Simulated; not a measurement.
A run of the program is set up as follows.

input.yaml

```yaml
crystal:
  lattice:
    - [3.7204640793, 0.0, 0.0]
    - [-1.8602320396, 3.2220164065, 0.0]
    - [0.0, 0.0, 7.1482664684]
  atoms:
    - { symbol: Te, position: [0.3333333333, 0.6666666667, 0.25436777] }
    - { symbol: Te, position: [0.6666666667, 0.3333333333, 0.74563223] }
    - { symbol: Nb, position: [0.0, 0.0, 0.0] }
hamiltonian:
  xc: pbesol
  pseudopotentials: { kind: paw }
  hubbard: { sites: [{ species: Nb, l: d, u_eff: 6.0 }] }
kpoints:
  mp_grid: { grid: [8, 8, 4] }
  band_path:
    path:
      - [[0.0, 0.0, 0.0], [0.5, 0.0, 0.0], [0.3333333333, 0.3333333333, 0.0], [0.0, 0.0, 0.0], [0.0, 0.0, 0.5], [0.5, 0.0, 0.5], [0.3333333333, 0.3333333333, 0.5], [0.0, 0.0, 0.5]]
      - [[0.5, 0.0, 0.5], [0.5, 0.0, 0.0]]
      - [[0.3333333333, 0.3333333333, 0.0], [0.3333333333, 0.3333333333, 0.5]]
    npoints: 14
scf:
  occupations: { method: fermi_dirac, width: 0.05 }
  n_extra_bands: 7
output:
  forces: true
  stress: true
  eigenvalues: true
  fatbands: false
```

Potentials or basis: built-in PAW.

The run is started by

```bash
$ dft run input.yaml --threads 2 --pin off --max-ram 5632MiB --backend cpu --events-out ev --progress --plain --runs-dir out
```

Q: Estimate the pressure.

A: -0.9 GPa.

Q: Predict the band gap on the k mesh.

A: None (metal or under the smearing width).

Stress tensor (GPa, compression positive):
```
-0.72  0.00  0.00
 0.00 -0.72  0.00
 0.00  0.00 -1.22
```

Caveat: spin-orbit coupling is left out, which moves the levels of the heavy elements; this functional lacks dispersion, which binds the layers, so the pressure and a relaxed spacing across them are unreliable; U without spin polarisation on a metal has little footing; the PAW data sets come from PBE, with cores solved anew for the run's functional, which leaves a small shift of forces and pressure; the U is typed as a test and isn't derived for this compound.

The PBEsol+U band structure behind this (3 atoms in its input) took 18 s on 2 threads of Intel Xeon at 2.5 GHz (Skylake/Cascade Lake), with a peak memory of 0.56 GiB. The host was shared, so the time is rough. The program was a development build.
